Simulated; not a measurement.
# SbICl2F6: field gradients at two levels of theory

Cell: a structure deposited in the COD, its atoms then relaxed with PBE in this cell.

Space group Cmce (No. 64); a = 10.7510, b = 12.0870, c = 12.9820 Å.

| site | Wyckoff | site symmetry | x | y | z |
| --- | --- | --- | --- | --- | --- |
| Sb | 8f | m.. | 0.5000 | 0.7038 | 0.9391 |
| I | 8e | .2. | 0.2500 | 0.0891 | 0.2500 |
| Cl | 16g | 1 | 0.1615 | 0.9636 | 0.3617 |
| F17 | 8f | m.. | 0.5000 | 0.8482 | 0.9996 |
| F21 | 16g | 1 | 0.6285 | 0.6577 | 0.0304 |
| F29 | 16g | 1 | 0.6260 | 0.7566 | 0.8417 |
| F37 | 8f | m.. | 0.5000 | 0.5658 | 0.8684 |

One atom of each set is listed; the run and its k-mesh use a cell of 40 atoms with edges of 8.09, 8.09, 12.98 Å.

First run. Method: Kohn–Sham DFT, PBE, plane waves and PAW, scalar-relativistic, 420 eV cutoff, Γ-centred 3×3×2 k-points, Fermi–Dirac smearing 0.02 eV.

| site | V_zz (10²¹ V/m²) | η |
| --- | --- | --- |
| Sb | -4.00 | 0.35 |
| I | -184.1 | 0.18 |
| Cl | 41.5 | 0.23 |
| F17 | 16.63 | 0.03 |
| F21 | 17.23 | 0.02 |
| F29 | 16.79 | 0.11 |
| F37 | 17.48 | 0.03 |

Second run. The same atoms and settings, except that the functional is r2SCAN and the cutoff is 500 eV.

Problem. What does the second run give?

Solution. 

| site | V_zz | η | change of V_zz |
| --- | --- | --- | --- |
| Sb | -4.06 | 0.35 | -0.06 |
| I | -185.4 | 0.20 | -1.33 |
| Cl | 41.7 | 0.22 | +0.15 |
| F17 | 16.57 | 0.03 | -0.06 |
| F21 | 17.14 | 0.01 | -0.09 |
| F29 | 16.65 | 0.11 | -0.14 |
| F37 | 17.35 | 0.03 | -0.13 |

The largest change of V_zz is on I, from -184.1 to -185.4. In per cent, |V_zz| changes by +2 on Sb, +1 on I, 0 on Cl, -1 to 0 on F (all sites that start above 0.5).

Without spin–orbit coupling the gradients at and beside I can be off by some per cent, at some sites by more.
For the first run: With these PAW files V_zz is typically within 2 to 3 % of all-electron values, but misses above 10 % occur on Sb.
For the second run: The largest force is 0.6 eV/Å, so the atoms aren't at the calculated equilibrium and relaxing them would move these values. With these PAW files V_zz is typically within 2 to 3 % of all-electron values, but misses above 10 % occur on I, Sb.

Run times: of two timed runs behind this (inputs of 40 atoms), the shorter needed 87 s of wall time and the longer 3.3 min, on 4 threads of Arm Neoverse V2. Launch command: `dft run input.yaml --threads 4 --pin off --max-ram 8192MiB --backend cpu --events-out ev --progress --plain --runs-dir out`. The hosts were shared, so the times are rough. The program was a development build.
